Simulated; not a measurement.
Level of theory: DFT PBE, scalar-relativistic, plane waves, PAW. All cells share a 420 eV cutoff and Γ-centred k meshes spaced about 0.3 Å⁻¹ or finer (0.25 for metals, 2π included). No spin polarisation.

These are static total energies at zero pressure.

Two relaxed structures of SnSe2:

A.

Space group P-3m1 (No. 164). a = 3.872 Å, b = 3.872 Å, c = 6.986 Å, α = 90.00°, β = 90.00°, γ = 120.00°
| atom | site | symmetry | x | y | z |
| --- | --- | --- | --- | --- | --- |
| Sn | 1a | -3m. | 0.0000 | 0.0000 | 0.0000 |
| Se | 2d | 3m. | 0.3333 | 0.6667 | 0.2282 |

B.

Space group Ibam (No. 72). a = 6.691 Å, b = 10.941 Å, c = 6.770 Å, α = 90.00°, β = 90.00°, γ = 90.00°
```json
{"atom": "Sn", "site": "4a", "symmetry": "222", "x": "0.0000", "y": "0.0000", "z": "0.2500"}
{"atom": "Se", "site": "8j", "symmetry": "..m", "x": "0.7922", "y": "0.1244", "z": "0.0000"}
```

**Question.** Which is lower in energy, and by how much?

**Answer.** A is lower, by 50 meV/atom. A has the cadmium iodide type, space group P-3m1 (No. 164), 30.2 Å³/atom and a gap of 0.70 eV on its mesh; B has space group Ibam (No. 72), 41.3 Å³/atom and a gap of 1.66 eV. Counting Se atoms around Sn (those within 1.25 times the shortest such distance or 1.15 times the sum of covalent radii, 1.27 where that leaves under three), A has Sn 6 and B has Sn 4. In A, Sn is surrounded by 6 Se at 2.75 Å; Se is surrounded by 3 Sn at 2.75 Å. In B, Sn is surrounded by 4 Se at 2.58 Å and 2 Sn at 3.38 Å; Se has 2 Sn at 2.58 Å. Both come from trial cells of a structure search. A has the structure into which a cell as deposited in COD relaxes.

No dispersion correction is applied, so the spacing and binding between layers, chains or molecules are poorly described (P-3m1, Ibam), and this can change margins and order among such cells. Kohn–Sham gaps at this level usually fall short of measured ones. With atoms moved at random, A came back. B had no clear such test and can be a saddle point.

Wall time of the runs, where recorded: PBE cell relaxation (3 runs, 3 to 6 atoms), 25 to 74 s each on one thread; PBE phonon run, 89 s on 3 threads. They ran on AMD EPYC 9R45 (Zen 5). Launch command of the longest: `dft run input.yaml --threads 3 --pin off --max-ram 7680MiB --backend cpu --events-out ev --progress --plain --runs-dir out`. This isn't a like-for-like benchmark. The hosts were shared, so the times are rough. The program was a development build.
